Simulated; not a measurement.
## AgF under strain

Method: DFT PBE+D3(BJ), scalar-relativistic, plane waves, PAW. (420 eV cutoff, 12×12×8 k-mesh, Gaussian smearing of 0.10 eV, no spin polarisation)

The relaxed crystal:

```
Ag F
1.0
     2.47985    2.47985    0.00000
    -2.47985    2.47985    0.00000
     0.00000    0.00000    4.95970
Ag F
2 2
Direct
  0.00000 0.00000 0.00000
  0.50000 0.50000 0.50000
  0.50000 0.50000 0.00000
  0.00000 0.00000 0.50000
```

Deformation: biaxial strain in the a-b plane, with the length and tilt of c and the atoms relaxed, all within the symmetry that the strain leaves. Energies are extrapolated to zero smearing. Stress is positive in compression, on the Cartesian axes of the cell above.

```tsv
strain (%)	ΔE (meV/atom)	a (Å)	b (Å)	c (Å)	σxx (GPa)	σyy (GPa)	σzz (GPa)
-3.0	6.8	3.402	3.402	5.164	2.90	2.90	0.00
-2.0	2.5	3.437	3.437	5.099	1.61	1.61	0.00
-1.0	0.4	3.472	3.472	5.032	0.60	0.60	0.01
+0.0	0.0	3.507	3.507	4.960	-0.02	-0.02	-0.02
+1.0	0.4	3.542	3.542	4.892	-0.54	-0.54	-0.01
+2.0	2.0	3.577	3.577	4.835	-1.08	-1.08	-0.01
+3.0	4.4	3.612	3.612	4.783	-1.51	-1.51	-0.01
```

Wall times with 4 atoms in the input, where recorded: PBE+D3(BJ) single point, 8.9 s; PBE+D3(BJ) cell relaxation (6 runs), 52 s to 1.8 min each. They ran on one thread (processor not recorded). The times give a sense of scale, and aren't a controlled comparison. The program was a development build.
